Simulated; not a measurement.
The system is CrIr3.

```
CELL_PARAMETERS angstrom
3.81414 0.00000 0.00000
0.00000 3.81414 0.00000
0.00000 0.00000 3.81414
ATOMIC_POSITIONS crystal
Ir 0.50000 0.00000 0.50000
Ir 0.50000 0.50000 0.00000
Ir 0.00000 0.50000 0.50000
Cr 0.00000 0.00000 0.00000
```

The cell comes from a database or a generator and needn't be the stable form of this composition.

Base run:

```yaml
Program: an electronic-structure code
Functional: r2SCAN
Potentials_or_basis: all-electron LAPW, scalar-relativistic
Cutoff: 266 eV (chosen from the basis error)
Basis_error_allowed: 0.002 eV/atom
k_mesh: 7 × 7 × 7
Occupations: fermi-dirac, width 0.05 eV
Spin: collinear spin, ferromagnetic start
Starting_moments: "[0.6, 0.6, 0.6, 3.0] μB"
```

Its results: pressure -1.9 GPa; net moment 1.20 μB per cell; site moments Ir -0.40; Cr +2.40 μB.

The run is repeated on the same cell with these changes: functional from r2SCAN to PBEsol. What comes out?

Pressure -9.5 GPa; net moment 1.09 μB per cell; site moments Ir -0.21; Cr +1.70 μB.

Caveats: the starting moments weren't kept.

Wall times with 4 atoms in the input: PBEsol band structure, 62 s; r2SCAN band structure, 95 s. They ran on 4 threads of AMD EPYC (Zen 3). This isn't a like-for-like benchmark. The hosts were shared, so the times are rough. The program was a development build.
